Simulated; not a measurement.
TiRh: what a set of calculations says

Plane-wave DFT with scalar-relativistic PAW potentials. The crystal relaxes under PBE to P4/mmm with a = 2.966 Å, c = 3.407 Å, 14.98 Å³/atom. No spin polarisation.

```
Ti Rh
1.0
     2.96601    0.00000    0.00000
     0.00000    2.96601    0.00000
     0.00000    0.00000    3.40660
Ti Rh
1 1
Direct
  0.50000 0.50000 0.50000
  0.00000 0.00000 0.00000
```

Each line comes from a run of its own, at the level named and at that level's relaxed cell.

- Compression. PBE: B0 = 189 GPa, B' = 4.4.
- Elasticity. LDA: B = 222, G = 60, E = 166 GPa, ν = 0.38 (Hill).
- Under pressure. PBE: at 60 GPa the volume is 81.6 % of its rest value, relaxed within the start's symmetry (group found there: P4/mmm).

All values are for 0 K without zero-point motion.

Run times: 15 of the runs behind this needed 16 s to 3.4 min of wall time each (median 30 s), on one thread of various Arm Neoverse and Intel Xeon processors (where recorded). Some shared hosts; development build.
